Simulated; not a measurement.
## GeP₃: ideal shear of a crystal plane

Method: DFT PBEsol, scalar-relativistic, plane waves, PAW. The runs took a 420 eV cutoff, a Γ-centred 8×8×4 mesh and Gaussian smearing (0.15 eV). No spin polarisation. Energies are free energies at this smearing, counted from the undisturbed cell; pressure is positive in compression.

Reference structure (relaxed at this level; with this scan's settings it stands at 0.1 GPa; it needn't be the usual structure):

```
CELL_PARAMETERS angstrom
3.51733 -2.03073 -3.18242
0.00000 4.06146 -3.18242
7.03465 4.06146 6.36484
ATOMIC_POSITIONS crystal
Ge 0.73849 0.73849 0.88076
Ge 0.73849 0.73849 0.38076
Ge 0.26151 0.26151 0.11924
Ge 0.26151 0.26151 0.61924
P 0.74021 0.21726 0.14137
P 0.74021 0.21726 0.64137
P 0.21726 0.74021 0.14137
P 0.21726 0.74021 0.64137
P 0.21726 0.21726 0.87990
P 0.21726 0.21726 0.37990
P 0.25979 0.78274 0.85863
P 0.25979 0.78274 0.35863
P 0.78274 0.78274 0.12010
P 0.78274 0.78274 0.62010
P 0.78274 0.25979 0.85863
P 0.78274 0.25979 0.35863
```

The cut lies on the cell's a–b face, a (1 0 1) plane (indices in the standard cell, whose axes needn't be the Cartesian ones shown) of area 26.56 Å², between layers 2.45 Å apart. Vector c is tilted by f times 1·a − 1·b (length 7.035 Å) with the atoms' Cartesian places fixed: one unrelaxed fault a cell. The traction is dγ/du, the slope of γ against the slip u in Å. Some rows repeat others by symmetry and weren't run.

```
     f  γ (mJ/m²) traction (GPa)
0.0000          0             0.0
0.0833        210             6.6
0.1667        638             6.5
0.2500        850             0.6
0.3333        752            -4.1
0.4167        436            -5.4
0.5000        258             0.0
0.5833        436             5.4
0.6667        752             4.1
0.7500        850            -0.6
0.8333        638            -6.5
0.9167        210            -6.6
```

Q: Read off the first barrier and the stress needed to climb it, and compare with Frenkel's sinusoid.

A: The traction changes sign between f = 0.250 and 0.333, so by linear interpolation the first maximum lies at f = 0.261, a slip of 1.84 Å, with γ ≈ 853 mJ/m², which stands in for the unstable fault energy γ_us, and the steepest sampled slope before it is 6.6 GPa. A sinusoid γ = γ_us sin²(πu/λ) with its maximum there has λ = 3.67 Å and a largest slope πγ_us/λ = 7.3 GPa (1 mJ/m² per Å = 0.01 GPa). The stand-in is too high: the stress and forces give a traction of 0.8 GPa across the line at this point, so it is no saddle, and slip that bends off the line crosses lower.

Q: Is there a metastable fault on this line?

A: The samples dip to a local minimum of 258 mJ/m² at f = 0.500. If it survives relaxation and slip across the line, it is a planar fault that lets a dislocation split into partials, more widely the lower its energy (an antiphase boundary, where the slip puts unlike atoms in each other's places).

The cut is rigid; relaxing the faces lowers these energies and usually the stresses.

In a metal these slopes depend on the k mesh and the smearing.

Cost: 7 runs of about 10 core-minutes in all, on Intel Xeon Platinum 8581C (Emerald Rapids) (shared hosts).